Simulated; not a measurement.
In2Pt (Damiaoite):

```
Pt In
1.0
     0.00000    3.18200    3.18200
     3.18200    0.00000    3.18200
     3.18200    3.18200    0.00000
Pt In
1 2
Direct
  0.00000 0.00000 0.00000
  0.75000 0.75000 0.75000
  0.25000 0.25000 0.25000
```

Base run:

```yaml
Program: an electronic-structure code
Functional: LDA
Potentials_or_basis: built-in PAW
Cutoff: "420 eV (not typed: the program's choice for these potentials)"
k_mesh: 7 × 7 × 7
Occupations: fermi-dirac, width 0.05 eV
Spin: no spin polarisation
```

Its results: band gap on the k mesh none (metal or under the smearing width); pressure -2.6 GPa.

Question: The run is repeated on the same cell with these changes: functional from LDA to PBE. What comes out?

Answer: Band gap on the k mesh none (metal or under the smearing width); pressure 5.6 GPa.

PBE binds less tightly than LDA, so the same cell stands under more pressure.

Caveats: spin-orbit coupling is left out, which moves the levels of the heavy elements; the PAW data sets come from PBE, with cores solved anew for the run's functional, which leaves a small shift of forces and pressure (some runs).

Wall time of the runs with 3 atoms in the input: PBE band structure, 5.4 s; LDA band structure, 5.5 s. They ran on one thread of Intel Xeon at 2.3 GHz. Each time covers all that its run computed. The hosts were shared, so the times are rough. The program was a development build.
